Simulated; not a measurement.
ZrO2:

```
Zr O
1.0
     5.42060    0.00000    0.00000
    -1.93807    5.06841    0.00000
    -1.70992   -2.48582    4.88659
Zr O
3 6
Direct
  0.50000 0.00000 0.00000
  0.68254 0.81711 0.49966
  0.31746 0.18289 0.50034
  0.32644 0.82661 0.23045
  0.87397 0.03165 0.28554
  0.46460 0.62533 0.71211
  0.12603 0.96835 0.71446
  0.53540 0.37467 0.28789
  0.67356 0.17339 0.76955
```

The cell comes from a database or a generator and needn't be the stable form of this composition.

Base run:

| Item | Value |
| --- | --- |
| Program | unnamed code |
| Functional | r2SCAN |
| Potentials or basis | built-in PAW |
| Cutoff | 500 eV (not typed: the program's choice for these potentials) |
| k mesh | 5 × 5 × 5 |
| Occupations | fermi-dirac, width 0.05 eV |
| Spin | no spin polarisation |
| Hubbard terms | Zr d U = 6 eV |

Its results: band gap on the k mesh 5.68 eV, direct; pressure 5.7 GPa; largest force 0.196 eV/Å.

**Question.** The run is repeated on the same cell with these changes: hubbard terms from Zr d U = 6 eV to Zr d U = 5 eV. What comes out?

**Answer.** Band gap on the k mesh 5.64 eV, indirect (least direct gap 5.65 eV); pressure 4.6 GPa; largest force 0.153 eV/Å.

Caveats: odd divisions of the mesh miss points on the zone boundary, where band edges often lie, so the gap on the mesh can be too wide; the PAW data sets come from PBE, with cores solved anew for the run's functional, which leaves a small shift of forces and pressure; the density of states is complete only up to the lowest level of the last band computed.

A k mesh can miss the band edges.

Two timed runs behind this (inputs of 9 atoms) took 65 s of wall time each, on 4 threads of Arm Neoverse N1. Launch command: `dft run input.yaml --threads 4 --pin off --max-ram 11264MiB --backend cpu --events-out ev --progress --plain --runs-dir out`. The hosts were shared, so the times are rough. The program was a development build.
